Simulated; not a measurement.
FePSe3, a database entry at a rescaled volume

```xyz
10
Lattice="6.2993 0.0000 0.0000 -3.1497 5.4554 0.0000 -3.1497 1.8185 6.6361" Properties=species:S:1:pos:R:3 pbc="T T T"
P     0.0000    3.6369    4.4509
Fe    3.1497    1.8185    3.2776
Fe   -3.1497    5.4554    3.3008
Se    1.0627    1.6701    4.9360
Se    1.1720    5.5407    4.9360
Se   -2.2347    3.7000    4.9360
P     0.0000    3.6369    2.1972
Se   -1.0520    5.4390    1.5927
Se   -1.0347    1.8248    1.5927
Se    2.0866    3.6469    1.5927
```

The numbers come from plane-wave PAW DFT: r2SCAN, no spin polarisation, 500 eV, 5×5×5 Γ-centred k points, gaussian occupations (width 0.0326 eV). Nothing was relaxed.

Formation energy: 0.01 eV an atom against the elements' usual phases (free molecules for gases, crystals otherwise, with no correction for O₂ or N₂), too near zero to call. Relaxing would lower it.
Electronic structure: The gap is 0.88 eV, direct at the points sampled.
Stress: The pressure is -6.4 GPa (compression positive), so with the atoms held at these fractions the cell would first shrink; the forces are large, so a full relaxation may end otherwise. The principal stresses -8.2, -5.5, -5.5 GPa differ, so its shape would change too.
Forces: The largest is on Se10 (and as large on other atoms): 1.63 eV/Å, components (1.27, -0.07, 1.02). It makes 125° with the line to a nearest neighbour, P7 at 2.17 Å.

Origin: a database entry at a rescaled volume. Caveats: no spin polarisation, so a magnetic state may lie lower; atoms or cell far from equilibrium.

The run behind this (10 atoms in its input) took 6.7 min on one thread (processor not recorded). The program was a development build.
